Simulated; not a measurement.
# LiIn: LAPW beside PAW

The same cell of LiIn is computed with all-electron LAPW, frozen-core PAW and all-electron PAW on datasets made for the crystal, to set the results side by side.

Program: an electronic-structure code. Level of theory: DFT PBEsol, scalar-relativistic. These are calculated values, not measurements.

## (1) The structure to begin with

The structure is cubic, space group Fd-3m (No. 227). The conventional cell has a = 6.786 Å, b = 6.786 Å, c = 6.786 Å, α = 90.00°, β = 90.00°, γ = 90.00°. Li (site symmetry -43m) is surrounded by 4 Li at 2.94 Å and 4 In at 2.94 Å. In (site symmetry -43m) has 4 Li at 2.94 Å and 4 In at 2.94 Å in its first shell of neighbours.

As a file:

```
CELL_PARAMETERS angstrom
0.00000 3.39300 3.39300
3.39300 0.00000 3.39300
3.39300 3.39300 0.00000
ATOMIC_POSITIONS crystal
Li 0.00000 0.00000 0.00000
Li 0.25000 0.25000 0.25000
In 0.50000 0.50000 0.50000
In 0.75000 0.75000 0.75000
```

The cell is a deposited one (Crystallography Open Database entry 1539527); the temperature and pressure of the measurement aren't taken into account, and nothing was relaxed.

Atoms are numbered in the order of the input: Li1, Li2, In3, In4.

## (2) All-electron LAPW

The input, input.yaml:

```yaml
crystal:
  lattice:
    - [0.0, 3.393, 3.393]
    - [3.393, 0.0, 3.393]
    - [3.393, 3.393, 0.0]
  atoms:
    - { symbol: Li, position: [0.0, 0.0, 0.0] }
    - { symbol: Li, position: [0.25, 0.25, 0.25] }
    - { symbol: In, position: [0.5, 0.5, 0.5] }
    - { symbol: In, position: [0.75, 0.75, 0.75] }
kpoints:
  mp_grid: { grid: [9, 9, 9] }
  band_path:
    path:
      - [0.0, 0.0, 0.0]
      - [0.5, 0.0, 0.5]
      - [0.625, 0.25, 0.625]
      - [0.375, 0.375, 0.75]
      - [0.0, 0.0, 0.0]
      - [0.5, 0.5, 0.5]
      - [0.5, 0.25, 0.75]
      - [0.5, 0.0, 0.5]
    npoints: 14
scf:
  occupations: { method: fermi_dirac, width: 0.03 }
hamiltonian:
  xc: pbesol
  pseudopotentials: { kind: all_electron, lapw: { basis_error: 0.001 } }
output:
  forces: true
  stress: true
  eigenvalues: true
  populations: true
  dos: { projected: true, de: 0.2, e_range: [-14, 8] }
```

Command:

```bash
$ dft run input.yaml --threads 1 --pin off --max-ram 4096MiB --backend cpu --events-out ev --progress --plain --runs-dir out
```

Output:

```text
Li: projections on atomic orbitals take those of the free atom 1s2 2s1, of charge +0.00 (hamiltonian.pseudopotentials.projection_atoms)
In: projections on atomic orbitals take those of the free atom 1s2 2s2 2p6 3s2 3p6 3d10 4s2 4p6 4d10 5s2 5p1, of charge +0.00 (hamiltonian.pseudopotentials.projection_atoms)
LAPW: plane waves up to 7.773 Å⁻¹, error target 1.0e-3 eV per atom; small_component_spin mean_spin; Li in spheres of 1.469 Å, 3 of its electrons in bands, Dirac shells []; In in spheres of 1.469 Å, 21 of its electrons in bands, Dirac shells []
Engine: dft
Pseudopotentials: kind: all_electron
Pseudopotential: Li, LAPW, valence charge 3, Koelling and Harmon's equation, gaussian nucleus
Pseudopotential: In, LAPW, valence charge 21, Koelling and Harmon's equation, gaussian nucleus
Functional definition: PBEsol
  exchange = pbesol_x
  correlation = pbesol_c
Crystal: 4 atoms, lattice volume = 78.123 Å³
Basis set: ecut = 230.17692304769218 eV, 609 PW (Γ), exchange–correlation at level 2
Bands: 29, of which v1, the nominal top of the filled ones, is band 24 counted from 1 (23 counted from 0)
Symmetry: 48 space group operations
Space group: Fd-3m (ITA 227), of the structure as read, at distance tolerance 4.3e-5 Å
k-points: 35 of 729
Non-local potential: Li, projectors of the file, none
Non-local potential: In, projectors of the file, none
Initial density: superposition of atomic densities (chi_scale 0.1, normalization cell, long waves kept (reshape's long-wave potential 0.00 eV rms))
Initial wavefunctions: plane waves of lowest kinetic energy (no species holds an atomic orbital)
Functional: x = pbesol(κ = 0.804, μ = 0.12345679012345678), c = pbesol(β = 0.046)
iter 1 solved again at ethr=1.41e-4 eV; its pass at ethr=1.00e-1 eV (dr2=6.79e-2 eV) is discarded
SCF iter   1: F=—  HF=-320354.522976 eV  |F-HF|=—  |Δ(HF+E_count)|=         —  Δρ=1.07e-2  dr2=6.78e-2  ethr=1.41e-4  ⟨swp⟩=3.1  Hψ=6986  notcnv=0
preconditioner: auto → Kerker (q_TF=auto, 2.516 Å⁻¹)  [metal: Δε(μ)=0.032 eV  Ē_g=14.181 eV  σ=0.030 eV  W_gap=0.26  n_scr=14 (ndim 8)  ℏωp=22.2 eV  f_vac=0.000  D(μ)=1.12/eV (n_scr^D=8)]
SCF iter   2: F=—  HF=-320354.336795 eV  |F-HF|=—  |Δ(HF+E_count)|=   1.86e-1  Δρ=5.66e-3  dr2=2.26e-2  ethr=1.41e-4  ⟨swp⟩=3.0  Hψ=3206  notcnv=0
SCF iter   3: F=—  HF=-320354.324266 eV  |F-HF|=—  |Δ(HF+E_count)|=   1.25e-2  Δρ=3.93e-3  dr2=1.20e-2  ethr=4.71e-5  ⟨swp⟩=2.0  Hψ=2877  notcnv=0
SCF iter   4: F=—  HF=-320354.323067 eV  |F-HF|=—  |Δ(HF+E_count)|=         —  Δρ=1.76e-3  dr2=3.37e-3  ethr=2.50e-5  ⟨swp⟩=2.0  Hψ=2878  notcnv=0
the basis was enlarged: its passes take 149.2 KiB over the memory plan, 1 of 1 planned eigensolver slots
iter 5 solved again at ethr=4.56e-7 eV; its pass at ethr=7.03e-6 eV (dr2=2.19e-4 eV) is discarded
SCF iter   5: F=—  HF=-320354.322922 eV  |F-HF|=—  |Δ(HF+E_count)|=   1.44e-4  Δρ=3.98e-4  dr2=2.18e-4  ethr=4.56e-7  ⟨swp⟩=2.0  Hψ=4960  notcnv=0
SCF iter   6: F=—  HF=-320354.322897 eV  |F-HF|=—  |Δ(HF+E_count)|=   2.53e-5  Δρ=8.87e-5  dr2=8.87e-6  ethr=4.55e-7  ⟨swp⟩=2.0  Hψ=2877  notcnv=0
SCF iter   7: F=—  HF=-320354.322897 eV  |F-HF|=—  |Δ(HF+E_count)|=   4.43e-7  Δρ=3.32e-5  dr2=1.65e-6  ethr=1.85e-8  ⟨swp⟩=2.0  Hψ=2877  notcnv=0
SCF iter   8: F=—  HF=-320354.322896 eV  |F-HF|=—  |Δ(HF+E_count)|=   2.25e-7  Δρ=7.57e-6  dr2=1.12e-7  ethr=3.44e-9  ⟨swp⟩=2.0  Hψ=2877  notcnv=0
SCF iter   9: F=-320354.322896 eV  HF=-320354.322896 eV  |F-HF|=2.27e-9  |Δ(HF+E_count)|=   3.18e-8  Δρ=2.15e-6  dr2=7.45e-9  ethr=2.34e-10  ⟨swp⟩=2.1  Hψ=2879  notcnv=0
SCF 1 converged in 9 iterations: F = -320354.322896 eV  dr2 = 7.45e-9
NSCF: frozen V_eff on 99 k-points
SCF converged after 9 iterations
Free energy (F): -320354.322896 eV
Harris-Foulkes:  -320354.322896 eV  (|F-HF|=2.27e-9)
Internal energy: -320354.319636 eV  (E = F + TS)
E sigma→0 (E₀):  -320354.321266 eV
Entropy (-TS):   -0.003260 eV (-0.815 meV/atom)
Fermi energy:    10.583365 eV
--- Per-component energies (eV) ---
  E_band       = -1368.881282
  E_kinetic    = 336198.531665
  E_xc         = -8658.905000
  E_electrostatic = -647893.946302  (all electrons and nuclei)
  E_smearing   = -0.003260  (= −TS)
  E_closure    = 0.000000  (closes the sum)
  E_atoms      = -320343.256355  (free atoms, spherical and without spin; not in F)
  Σ components = -320354.322896   (vs F -320354.322896, Δ=0.00e0)
  Basis errors (estimates in eV, not in F): energy 1.3e-4 per atom: plane waves 1.2e-4 (6.1e-5 summed), levels above the bands 7.1e-47, relativity 9.2e-9, radial functions 1.4e-5, core shells 3.1e-8; eigenvalues (radial functions only) 5.2e-7; not estimated: angular momenta, meshes, grids; target (lapw.basis_error) 1.0e-3; muffin-tin radii Li 1.469 Å, In 1.469 Å
--- Forces (eV/Å), atoms counted from 1 ---
  atom   1  Li    -0.00000000     0.00000000     0.00000000
  atom   2  Li    -0.00000000     0.00000000    -0.00000000
  atom   3  In     0.00000000     0.00000000    -0.00000000
  atom   4  In     0.00000000     0.00000000    -0.00000000
  max |Σ_I F_I| component: 1.16e-17 eV/Å
--- Stress (GPa, compression-positive) ---
       -0.118786       0.000000      -0.000000
        0.000000      -0.118786      -0.000000
       -0.000000      -0.000000      -0.118786
  P = ⅓ Tr σ = -0.1188 GPa (-1.188 kbar)
--- Band table (eV; the first three rows and the last of 35) ---
  k-point 0: bands = ["-105.2344", "-105.2317", "-63.7551", "-63.7551", "-63.7551", "-63.7413", "-63.7413", "-63.7413", "-36.3444", "-36.3245", "-4.6555", "-4.6555", "-4.6555", "-4.6046", "-4.6046", "-4.2405", "-4.2405", "-4.2405", "-4.1758", "-4.1758", "1.2353", "11.1336", "11.2221", "11.2221", "11.2221", "11.6032", "11.6032", "11.6032", "13.9347"]
  k-point 1: bands = ["-105.2343", "-105.2317", "-63.7552", "-63.7552", "-63.7549", "-63.7414", "-63.7412", "-63.7412", "-36.3440", "-36.3249", "-4.6702", "-4.6702", "-4.6525", "-4.5847", "-4.5847", "-4.2497", "-4.2497", "-4.2448", "-4.1690", "-4.1690", "1.3451", "9.3441", "10.6996", "10.6996", "11.1996", "12.2137", "12.2137", "13.2340", "13.6491"]
  k-point 2: bands = ["-105.2342", "-105.2319", "-63.7555", "-63.7555", "-63.7545", "-63.7419", "-63.7409", "-63.7409", "-36.3427", "-36.3262", "-4.6874", "-4.6874", "-4.6454", "-4.5560", "-4.5560", "-4.2644", "-4.2644", "-4.2550", "-4.1586", "-4.1586", "1.6688", "7.5934", "10.2109", "10.2109", "10.9247", "12.3353", "12.3353", "13.9257", "13.9257"]
  k-point 34: bands = ["-105.2332", "-105.2328", "-63.7569", "-63.7567", "-63.7493", "-63.7471", "-63.7396", "-63.7394", "-36.3357", "-36.3331", "-4.7420", "-4.7353", "-4.5382", "-4.4753", "-4.4372", "-4.3729", "-4.3724", "-4.3162", "-4.1057", "-4.0985", "3.8233", "4.6971", "7.0489", "7.5053", "12.1911", "12.5077", "13.5258", "14.5733", "17.1965"]
--- Löwdin populations: 4 sites ---
  site symbol       q [e]
     0     Li      2.2755
     1     Li      2.2755
     2     In     49.6693
     3     In     49.6693
  spilling = 0.001062 (of n_electrons = 104.000000)
```

It took 47 s on 1 thread of Arm Neoverse V1, shared host; peak memory 0.45 GiB.

Read from it: pressure -0.12 GPa; no gap.

At the corners of the path (eV, zero at the Fermi level):

| point | band 21 | band 22 | band 23 | band 24 | band 25 | band 26 | band 27 |
| --- | --- | --- | --- | --- | --- | --- | --- |
| Γ | -9.35 | 0.55 | 0.64 | 0.64 | 0.64 | 1.02 | 1.02 |
| X | -6.40 | -6.40 | -2.86 | -2.86 | -0.08 | -0.08 | 6.65 |
| U | -6.75 | -5.96 | -3.71 | -2.41 | 0.06 | 2.11 | 4.75 |
| K | -6.75 | -5.96 | -3.71 | -2.41 | 0.06 | 2.11 | 4.75 |
| Γ | -9.35 | 0.55 | 0.64 | 0.64 | 0.64 | 1.02 | 1.02 |
| L | -7.77 | -5.66 | -0.83 | -0.83 | -0.03 | 0.93 | 0.93 |
| W | -6.32 | -6.32 | -3.40 | -3.40 | 1.91 | 1.91 | 3.25 |
| X | -6.40 | -6.40 | -2.86 | -2.86 | -0.08 | -0.08 | 6.65 |

States per cell in windows of 1 eV (zero at the Fermi level; grid of 0.20 eV, so sharp peaks spill over the borders):

| from | to | total | In 5p | In 5s | Li 2s |
| --- | --- | --- | --- | --- | --- |
| -10 | -9 | 0.04 | 0.00 | 0.02 | 0.02 |
| -9 | -8 | 0.55 | 0.10 | 0.30 | 0.14 |
| -8 | -7 | 1.06 | 0.31 | 0.64 | 0.08 |
| -7 | -6 | 0.37 | 0.13 | 0.22 | 0.01 |
| -6 | -5 | 1.03 | 0.52 | 0.45 | 0.04 |
| -5 | -4 | 0.52 | 0.29 | 0.21 | 0.02 |
| -4 | -3 | 0.96 | 0.72 | 0.13 | 0.08 |
| -3 | -2 | 1.70 | 1.43 | 0.14 | 0.09 |
| -2 | -1 | 1.23 | 1.07 | 0.08 | 0.03 |
| -1 | 0 | 0.49 | 0.44 | 0.03 | 0.00 |
| 0 | 1 | 1.94 | 0.75 | 0.60 | 0.36 |
| 1 | 2 | 1.66 | 0.85 | 0.28 | 0.20 |
| 2 | 3 | 1.51 | 0.73 | 0.16 | 0.20 |
| 3 | 4 | 1.80 | 0.67 | 0.14 | 0.37 |
| 4 | 5 | 1.77 | 0.62 | 0.10 | 0.33 |

## (3) Frozen-core PAW

input.yaml, as its differences from that of step 2:

```diff
@@ -27,3 +27,3 @@
   xc: pbesol
-  pseudopotentials: { kind: all_electron, lapw: { basis_error: 0.001 } }
+  pseudopotentials: { kind: paw }
 output:
@@ -32,3 +32,9 @@
   eigenvalues: true
+  efg: { contact_densities: true }
   populations: true
+  bader: true
   dos: { projected: true, de: 0.2, e_range: [-14, 8] }
+  write_density: true
+  write_potential: true
+  elf: true
+  volumetric_format: npy
```

Command:

```bash
$ dft run input.yaml --threads 1 --pin off --max-ram 4096MiB --backend cpu --events-out ev --progress --plain --runs-dir out
```

Output (excerpt; [...] marks lines left out):

```text
In: output.efg is read without spin–orbit coupling, which moves field gradients at and beside such atoms by some per cent and up to a factor of two; PAW files take it under magnetization.noncollinear and magnetization.spin_orbit
[...]
Pseudopotentials: kind: paw
Pseudopotential: Li, paw, valence charge 3, recommended cutoff 420 eV (normal)
Pseudopotential: In, paw, valence charge 13, recommended cutoff 420 eV (normal)
[... 1 set-up line as earlier in the session ...]
[...]
Crystal: 4 atoms, lattice volume = 78.123 Å³
Basis set: ecut = 420 eV, 1471 PW (Γ), exchange–correlation on 72×72×72 points (8 copies of the dense FFT grid, shifted against one another)
Bands: 20, of which v1, the nominal top of the filled ones, is band 16 counted from 1 (15 counted from 0)
[... 2 set-up lines as earlier in the session ...]
k-points: 35 of 729
[...]
            electrostatic potential = -7936.752404 V   contact ρ = 1131376.890401 e/Å³
  atom   4  In V_zz =    -0.000000   η = 0.0000   by run symmetry: forbidden
            electrostatic potential = -7936.752404 V   contact ρ = 1131376.890401 e/Å³
--- Band table (eV; the first three rows and the last of 35) ---
  k-point 0: bands = ["-38.4744", "-38.4545", "-6.8097", "-6.8097", "-6.8097", "-6.7586", "-6.7586", "-6.3949", "-6.3949", "-6.3949", "-6.3302", "-6.3302", "-0.9126", "8.9862", "9.0738", "9.0738", "9.0738", "9.4551", "9.4551", "9.4551"]
[...]
--- Löwdin populations: 4 sites ---
  site symbol       q [e]
     0     Li      2.2772
     1     Li      2.2772
     2     In     13.6551
     3     In     13.6551
  spilling = 0.004233 (of n_electrons = 32.000000)
--- Bader charges: 4 sites ---
  site symbol  charge [e]  shift [e]
     0     Li      0.8441     0.0003
     1     Li      0.8441     0.0003
     2     In     -0.8441     0.0003
     3     In     -0.8441     0.0003
  estimated error of the sums over rays = 1.3e-4 e
```

It took 38 s on 1 thread of Arm Neoverse V1, shared host; peak memory 0.41 GiB.

Result: pressure -0.12 GPa; no gap.

| atom | Bader charge (e) | basin volume (Å³) |
| --- | --- | --- |
| Li1 | +0.84 | 4.28 |
| In3 | -0.84 | 34.78 |

The fields are shown in the conventional cell of this run's space group, carried over from its grid by interpolation.

Density in a lattice plane of the grid's cell (edges 6.79 and 6.79 Å, at 0.000 of the third edge), which holds Li and In.

Ten even steps from '0' (0.06 e/Å³) to '9' (12.98 e/Å³):
```
210000000014641000000001
000000000001110000000000
000000000000000000000000
000000000000000000000000
000000000000000000000000
000000000000000000000000
000000000000000000000000
110000000000000000000001
641000000001210000000014
972000000003730000000027
641000000001210000000014
110000000000000000000001
000000000000000000000000
000000000000000000000000
000000000000000000000000
000000000000000000000000
000000000000000000000000
000000000001110000000000
210000000014641000000001
730000000027972000000003
```
Columns run along the first of these edges and rows up along the second, over one cell in 24 and 20 even steps from the bottom left corner. Atoms in the plane (fractional): Li at (0.00, 0.00), Li at (0.50, 0.50), In at (0.00, 0.50), In at (0.50, 0.00).

ELF in the same plane.

Ten even steps from ' ' (0.00) to '@' (0.98):
```
@@##..  ..--==--::::..      ..::::------..  ..**
..    ..::--====--::::::..::::::--====--::..    
    ..::----======--::::::::::--======----::..  
------------========----------========----------
----========--========------========--========--
------========----------------------========----
::::::--======----::..      ..::----======--::::
..::::::--====--::..    ..    ..::--====--::::::
    ..::::------..  ..##@@**..  ..--==--::::..  
    ..::::------..  --@@@@@@--  ..------::::..  
    ..::::------..  ..**@@##..  ..--==--::::..  
..::::::--====--::..    ..    ..::--====--::::::
::::::--======----::..      ..::----======--::::
------========----------------------========----
----========--========------========--========--
------------========----------========----------
    ..::----======--::::::::::--======----::..  
..    ..::--====--::::::..::::::--====--::..    
@@**..  ..--==--::::..      ..::::------..  ..##
@@@@--  ..------::::..      ..::::------..  --@@
```
Columns run along the first of these edges and rows up along the second, over one cell in 24 and 20 even steps from the bottom left corner. Atoms in the plane (fractional): Li at (0.00, 0.00), Li at (0.50, 0.50), In at (0.00, 0.50), In at (0.50, 0.00).

Both are smooth fields of the valence electrons: close to the nuclei they are not physical.

## (4) All-electron PAW on datasets made for the crystal

input.yaml, as its differences from that of step 3:

```diff
@@ -22,3 +22,3 @@
       - [0.5, 0.0, 0.5]
-    npoints: 14
+    npoints: 8
 scf:
@@ -27,3 +27,3 @@
   xc: pbesol
-  pseudopotentials: { kind: paw }
+  pseudopotentials: { kind: all_electron, datasets: crystal }
 output:
@@ -33,8 +33 @@
   efg: { contact_densities: true }
-  populations: true
-  bader: true
-  dos: { projected: true, de: 0.2, e_range: [-14, 8] }
-  write_density: true
-  write_potential: true
-  elf: true
-  volumetric_format: npy
```

Command:

```bash
$ dft run input.yaml --threads 1 --pin off --max-ram 4096MiB --backend cpu --events-out ev --progress --plain --runs-dir out
```

Output (excerpt; [...] marks lines left out):

```text
[...]
band count auto-derived: 19 (N_el = 28.0; filled up to band 14; 18 by the electrons, moments and atoms)
In: output.efg is read without spin–orbit coupling, which moves field gradients at and beside such atoms by some per cent and up to a factor of two; PAW files take it under magnetization.noncollinear and magnetization.spin_orbit
[...]
[... 1 set-up line as earlier in the session ...]
Pseudopotential: Li, paw, valence charge 1, recommended cutoff 240 eV (normal), Koelling and Harmon's equation, gaussian nucleus
Pseudopotential: In, paw, valence charge 13, recommended cutoff 240 eV (normal), Koelling and Harmon's equation, gaussian nucleus
[... 1 set-up line as earlier in the session ...]
[...]
Crystal: 4 atoms, lattice volume = 78.123 Å³
Basis set: ecut = 240 eV, 645 PW (Γ), exchange–correlation on 50×50×50 points (8 copies of the dense FFT grid, shifted against one another)
[...]
  P = ⅓ Tr σ = -0.1183 GPa (-1.183 kbar)
--- PAW observables at the nuclei: V_zz in 10²¹ V/m², potentials from the cell's mean, atoms counted from 1 ---
  atom   1  Li V_zz =    -0.000000   η = 0.0000   by run symmetry: forbidden
            electrostatic potential = -169.199988 V   contact ρ = 92.962651 e/Å³
  atom   2  Li V_zz =    +0.000000   η = 0.0000   by run symmetry: forbidden
            electrostatic potential = -169.199988 V   contact ρ = 92.962651 e/Å³
  atom   3  In V_zz =    -0.000000   η = 0.0000   by run symmetry: forbidden
            electrostatic potential = -7934.867441 V   contact ρ = 1131306.982042 e/Å³
  atom   4  In V_zz =    -0.000000   η = 0.0000   by run symmetry: forbidden
            electrostatic potential = -7934.867441 V   contact ρ = 1131306.982042 e/Å³
--- Band table (eV; the first three rows and the last of 35) ---
  k-point 0: bands = ["-4.6556", "-4.6556", "-4.6556", "-4.6047", "-4.6047", "-4.2406", "-4.2406", "-4.2406", "-4.1759", "-4.1759", "1.2353", "11.1336", "11.2221", "11.2221", "11.2221", "11.6032", "11.6032"]
[...]
```

Run time: 14 s. Hardware: 1 thread of Arm Neoverse V1, shared host; peak memory 0.41 GiB.

In short: pressure -0.12 GPa; no gap.

| atom | contact density (e/Å³) |
| --- | --- |
| Li1 | 92.96265 |
| In3 | 1131307 |

## (5) Comparison

| method | pressure (GPa) | SCF cycles, by the record's count |
| --- | --- | --- |
| LAPW | -0.12 | 9 |
| PAW | -0.12 | 7 |
| crystal datasets | -0.12 | 9 |

## (6) Summary of results

| quantity | value |
| --- | --- |
| pressure | LAPW -0.12, PAW -0.12, crystal datasets -0.12 GPa |
| gap (LAPW) | none |
| Bader charges (PAW) | Li1 +0.84, In3 -0.84 e |

The pressure is within half a GPa of zero, so the volume is close to equilibrium at this level. Bands cross the Fermi level: the crystal is a metal at this level. Within 0.3 eV of the Fermi level the largest projected share is In 5p (48 %). The projection holds only the free atom's occupied shells (Li 2s, In 5s, In 5p in this range). In pressure, PAW differs from LAPW by less than 0.01 GPa.
